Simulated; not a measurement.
HfPbO3: energy above lowest point against volume scale

All results are calculated. Free energy against uniform scaling of the volume at fixed shape and fractions; periodic cell, basis, potentials, k mesh and filling as listed.

The cell before it is scaled or strained (space group Pm-3m, No. 221):
```
CELL_PARAMETERS angstrom
4.15550 0.00000 0.00000
0.00000 4.15550 0.00000
0.00000 0.00000 4.15550
ATOMIC_POSITIONS crystal
Hf 0.50000 0.50000 0.50000
Pb 0.00000 0.00000 0.00000
O 0.00000 0.50000 0.50000
O 0.50000 0.00000 0.50000
O 0.50000 0.50000 0.00000
```

Settings of every row: functional PBE; dispersion none; accuracy low; potentials PAW; wave cutoff 653.07 eV; density cutoff 2612.3 eV; k mesh 4x4x4; k shift 0x0x0; occupations fixed; smearing width 0 eV; spin none; xc grid level 2.

Limits: loose SCF threshold; no spin-orbit coupling, which can matter with elements this heavy; the cell comes from a prototype or a list of computed structures and needn't be the stable phase.

| row | volume scale | V (Å³/atom) | energy above lowest point (meV/atom) |
| --- | --- | --- | --- |
| 1 | 0.88 | 12.629 | ? |
| 2 | 0.92 | 13.203 | 65 |
| 3 | 0.96 | 13.778 | 17.6 |
| 4 | 1 | 14.352 | 0 |
| 5 | 1.04 | 14.926 | 6.6 |
| 6 | 1.08 | 15.5 | 32.6 |
| 7 | 1.12 | 16.074 | 74.4 |

Question: what energy above lowest point should row 1 give?

Worked fit of energy above lowest point. Take u = (V_r/V)^(2/3) − 1 with V_r = 14.639 Å³ an atom, which is twice the finite (Eulerian) strain; such expansions in the strain, on which the Birch-Murnaghan equation of state is built, carry the rest volume and the bulk modulus. The shown rows have u = 0.07125, 0.04124, 0.01329, -0.01286, -0.03738, -0.06044. Least squares give energy above lowest point = 0.61 − 257.53 × u + 16104.7 × u² + 2731 × u³ meV/atom; a parabola predicts inner rows, each left out in turn, worse (root mean square 0.26 against 0.056 meV/atom). All shown rows lie on it to the printed digit. Its lowest point lies at u = 0.0080, or V = 14.47 Å³ an atom, and the curvature there gives the bulk modulus at fixed shape and fractions, B = (4/9)(1 + u)² E″(u)/V = 162 GPa. The withheld row has u = 0.10347, so the fit gives 0.61 − 257.53 × (0.10347) + 16104.7 × (0.10347)² + 2731 × (0.10347)³ = 149.4 meV/atom.

The calculation gave 149.6 meV/atom. The fit lies 0.2 meV/atom (0.13 % of the column's range) below it; its largest miss of a shown row is 0.0 meV/atom. This row lies beyond the range of the fit.

Time and hardware: 7 timed runs behind this (inputs of 5 atoms) needed 1 to 1.3 s of wall time each (median 1.1 s), on one thread (processor not recorded). The program was a development build.
